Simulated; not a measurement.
## ZrPt: a sweep of one setting

```
Zr Pt
1.0
     3.36011    0.00000    0.00000
     0.00000    3.36011    0.00000
     0.00000    0.00000    3.36011
Zr Pt
1 1
Direct
  0.50000 0.50000 0.50000
  0.00000 0.00000 0.00000
```

Atom numbers follow the list: Zr1, Pt2.

Structure from Materials Project entry mp-11554 (possibly hypothetical), not relaxed further.

Spin–orbit coupling is left out, though it moves levels of the heavy atoms by tenths of an eV or more.

Level of theory: DFT, PBE, all-electron LAPW, scalar-relativistic.

Settings: a Γ-centred 10×10×10 k mesh, Fermi–Dirac smearing of 0.05 eV, basis error target 1 meV/atom, no spin polarisation. One setting is then changed at a time.

```csv
k mesh,free energy less the base's (meV/atom),P (GPa),cutoff chosen (eV)
10×10×10 (base),0.0,-0.81,222
3×3×3,110,-2.19,222
5×5×5,34.9,0.29,222
8×8×8,2.3,-0.54,222
14×14×14,3.7,-0.65,222
```

Cost: 5 timed runs behind this (inputs of 2 atoms) took 4 to 59 s of wall time each (median 18 s), on one thread of Arm Neoverse V1 or Arm Neoverse V2. The hosts were shared with other jobs. The program was a development build.
